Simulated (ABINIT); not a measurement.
Crystal: ZrO2.

```xyz
3
Lattice="0.0000 2.5451 2.5451 2.5451 0.0000 2.5451 2.5451 2.5451 0.0000" Properties=species:S:1:pos:R:3 pbc="T T T"
Zr    0.0000    0.0000    0.0000
O     3.8176    3.8176    3.8176
O     1.2725    1.2725    1.2725
```

Measurements of this composition are mostly on another form, of space group No. 14.

Base run:

| Property | Result |
| --- | --- |
| Program | ABINIT 10.8.3 (patched build) |
| Functional | PBE |
| Potentials or basis | JTH PAW PBE v2.0 |
| Cutoff | 626 eV |
| k mesh | 9 × 9 × 9 |
| Occupations | fermi-dirac, width 0.05 eV |
| Spin | no spin polarisation |

Its results: band gap on the k mesh 3.40 eV, indirect (least direct gap 3.89 eV); pressure 3.1 GPa.

After a change of settings the same cell gave: band gap on the k mesh 3.41 eV, indirect (least direct gap 3.89 eV); pressure 3.5 GPa. Which change was it?
A. functional from PBE to PBEsol; potentials or basis from JTH PAW PBE v2.0 to PseudoDojo NC SR PBEsol v0.4.1 standard; cutoff from 626 eV to 1143 eV
B. functional from PBE to PBEsol; k mesh from 9 × 9 × 9 to 12 × 12 × 12
C. potentials or basis from JTH PAW PBE v2.0 to SG15 NC PBE v1.2; cutoff from 626 eV to 1143 eV
D. functional from PBE to PBEsol

C.

Caveats: an odd mesh through Γ misses points on the zone boundary, where band edges often lie (some runs).

Timing: 6 timed runs behind this (inputs of 3 atoms) took 26 s to 3.1 min of wall time each (median 1.8 min), on one thread of Arm Neoverse V1. For example: PBE single point, 26 s; PBEsol single point, 50 s; PBEsol band structure (2 runs), 80 s to 2.5 min each; PBE band structure, 2.3 min. The times give a sense of scale, and aren't a controlled comparison. The hosts were shared with other jobs, which can slow a run.
